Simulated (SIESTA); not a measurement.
The system is CdH2O2.

```
Cd O H
1.0
     3.51553    0.00000    0.00000
    -1.75776    3.04453    0.00000
     0.00000    0.00000    4.64298
Cd O H
1 2 2
Direct
  0.00000 0.00000 0.00000
  0.33333 0.66667 0.24063
  0.66667 0.33333 0.75937
  0.33333 0.66667 0.44904
  0.66667 0.33333 0.55096
```

The cell comes from a database or a generator and needn't be the stable form of this composition.

* Program: SIESTA 5.4.2
* Task: single point
* Functional: PBE
* Potentials or basis: PseudoDojo 0.4 standard (PBE files)
* Basis: DZP (energy shift 0.003 Ry; two zetas on semicore shells)
* Grid cutoff: 800 Ry
* Energy shift: 0.003 Ry
* k mesh: 9 × 9 × 6
* Occupations: fermi-dirac, width 0.05 eV
* Spin: no spin polarisation

On this cell: pressure 4.4 GPa; largest force 0.864 eV/Å; band gap on the k mesh 1.79 eV, indirect (least direct gap 2.13 eV).

The same run follows on a disturbed copy (atoms moved at random, drawn with an rms of 0.05 Å):

```xyz
5
Lattice="3.5155 0.0000 0.0000 -1.7578 3.0445 0.0000 0.0000 0.0000 4.6430" Properties=species:S:1:pos:R:3 pbc="T T T"
Cd    0.0239   -0.0178    0.0080
O    -0.0618    2.0154    1.1339
O     1.7585    1.0084    3.5448
H     0.0217    2.0453    2.0980
H     1.8026    1.0023    2.5612
```

What changes?

The energy moves by +1.6 meV/atom; pressure 3.8 GPa; largest force 0.831 eV/Å; band gap on the k mesh 1.74 eV, indirect (least direct gap 2.05 eV).

Forces on the atoms (eV/Å):
```
Cd  -0.355  0.096  0.016
O    0.260 -0.062 -0.702
O    0.074 -0.061 -0.060
H    0.019 -0.008  0.831
H    0.002  0.034 -0.086
```

Stress tensor (GPa, compression positive):
```
 3.37 -0.45  0.74
-0.45  3.63 -0.06
 0.74 -0.06  4.43
```

Caveats: an odd mesh through Γ misses points on the zone boundary, where band edges often lie; the basis of atomic orbitals isn't converged, which shifts pressures, moduli and gaps.

Timing: of two timed runs behind this (PBE single point; inputs of 5 atoms), the shorter took 35 s of wall time and the longer 40 s, on one thread of Intel Xeon 6975P-C (Granite Rapids). Launch command: `siesta < CdH2O2.fdf > CdH2O2.out 2>&1`. The hosts were shared with other jobs.
